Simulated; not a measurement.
Straining VRe

Computed with an electronic-structure code, DFT PBE, scalar-relativistic, plane waves, PAW. Run with 420 eV cutoff, 14×10×10 k-mesh, Gaussian smearing of 0.10 eV, no spin polarisation.

Starting point, cell and atoms relaxed:

```yaml
crystal:
  lattice:
    - [3.04113, 0.00000, 0.00000]
    - [0.00000, 4.37925, 0.00000]
    - [0.00000, 0.00000, 4.24735]
  atoms:
    - { symbol: V, position: [0.50000, 0.00000, 0.50000] }
    - { symbol: V, position: [0.00000, 0.50000, 0.50000] }
    - { symbol: Re, position: [0.00000, 0.00000, 0.00000] }
    - { symbol: Re, position: [0.50000, 0.50000, 0.00000] }
```

Deformation: all cell vectors scaled alike, the atoms relaxed, all within the symmetry that the strain leaves. Energies are extrapolated to zero smearing. Stress is positive in compression, on the Cartesian axes of the cell above. On this cell's mesh the reference holds a stress of up to 0.29 GPa.

Spin–orbit coupling is left out, which can shift energies with elements as heavy as these.

```
strain (%)  ΔE (meV/atom) a (Å) b (Å) c (Å)  σxx (GPa)  σyy (GPa)  σzz (GPa)
      -6.0          496.5  2.859  4.117  3.993      79.26      78.52      75.43
      -4.0          206.7  2.919  4.204  4.077      46.09      45.27      43.90
      -2.0           48.6  2.980  4.292  4.162      20.08      19.52      19.34
      +0.0            0.0  3.041  4.379  4.247       0.18      -0.16       0.29
      +2.0           41.7  3.102  4.467  4.332     -14.89     -15.03     -14.26
      +4.0          157.3  3.163  4.554  4.417     -26.07     -25.99     -25.15
      +6.0          332.5  3.224  4.642  4.502     -34.13     -33.88     -33.10
```

Time and hardware: 7 of the runs behind this (PBE single point; inputs of 4 atoms) took 32 to 47 s of wall time each (median 41 s), on one thread (processor not recorded). Launch command of the longest: `dft run input.yaml --threads 1 --pin off --max-ram 1331MiB --backend cpu --events-out ev --progress --plain --runs-dir out`. The program was a development build.
